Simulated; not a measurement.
# TlI: energy and pressure over a range of volumes

One table from this session's results is given with a row withheld; the runs are named, their logs left out.

Computed with an electronic-structure code (DFT PBE, scalar-relativistic, unless a step's input says otherwise).

## The system as given

It takes space group Pm-3m (No. 221, cubic). Conventional cell: a = 4.198 Å, b = 4.198 Å, c = 4.198 Å, α = 90.00°, β = 90.00°, γ = 90.00°. Tl (site symmetry m-3m) has 8 I at 3.64 Å as nearest neighbours. I (site symmetry m-3m) has 8 Tl at 3.64 Å as nearest neighbours.

Structure file:

```cif
data_structure
_symmetry_space_group_name_H-M 'P 1'
_symmetry_Int_Tables_number 1
_cell_length_a 4.1980
_cell_length_b 4.1980
_cell_length_c 4.1980
_cell_angle_alpha 90.000
_cell_angle_beta 90.000
_cell_angle_gamma 90.000
_cell_volume 73.98
loop_
_atom_site_label
_atom_site_type_symbol
_atom_site_fract_x
_atom_site_fract_y
_atom_site_fract_z
_atom_site_occupancy
Tl1 Tl 0.00000 0.00000 0.00000 1
I1 I 0.50000 0.50000 0.50000 1
```

The structure is an experimental refinement, used without relaxation.

Atoms are numbered in the order of the input: Tl1, I2.

The first run:

The input, input.yaml:

```yaml
crystal:
  lattice:
    - [4.1130314868, 0.0, 0.0]
    - [0.0, 4.1130314868, 0.0]
    - [0.0, 0.0, 4.1130314868]
  atoms:
    - { symbol: Tl, position: [0.0, 0.0, 0.0] }
    - { symbol: I, position: [0.5, 0.5, 0.5] }
kpoints:
  mp_grid: { grid: [6, 6, 6] }
scf:
  occupations: { method: fermi_dirac, width: 0.01 }
hamiltonian:
  xc: pbe
  pseudopotentials: { kind: all_electron, lapw: { basis_error: 0.001 } }
output:
  forces: true
  stress: true
  eigenvalues: true
```

Steps of the session up to this table: Volume × 0.9405, LAPW; Volume × 0.9405, PAW; Volume × 0.9405, crystal datasets; Volume × 0.97, LAPW; Volume × 0.97, PAW; Volume × 1.03, LAPW; Volume × 1.03, PAW; Volume × 1.06, LAPW; Volume × 1.06, PAW; Volume × 1.06, crystal datasets.

One of the session's tables, all rows but one given; the rest of the session is left out.

```
          method  volume (Å³/atom)  pressure (GPa)  gap on the k mesh (eV)
            LAPW            34.790            2.82                    1.38
            LAPW            35.881            1.96                    1.51
            LAPW            36.991            1.22                    1.62
            LAPW            38.101            0.59                    1.72
            LAPW            39.211            0.07                    1.81
             PAW            34.790            2.82                    1.38
             PAW            35.881               ?                       ?
             PAW            36.991            1.21                    1.62
             PAW            38.101            0.59                    1.72
             PAW            39.211            0.07                    1.81
crystal datasets            34.790            2.82                    1.38
crystal datasets            36.991            1.21                    1.62
crystal datasets            39.211            0.07                    1.81
```

Estimate the missing values for PAW, 35.881.

The run gave: pressure (GPa): 1.95; gap on the k mesh (eV): 1.51. In the column «pressure (GPa)» it lies between LAPW, 36.991 (1.22) and LAPW, 35.881 (1.96).

Limits of these values: Warnings in the runs' records: gradients without spin orbit, crystal datasets made.

Time and hardware: 13 timed runs behind this (inputs of 2 atoms) took 4.2 to 13 s of wall time each (median 6.8 s), on one thread (processor not recorded). The program was a development build.
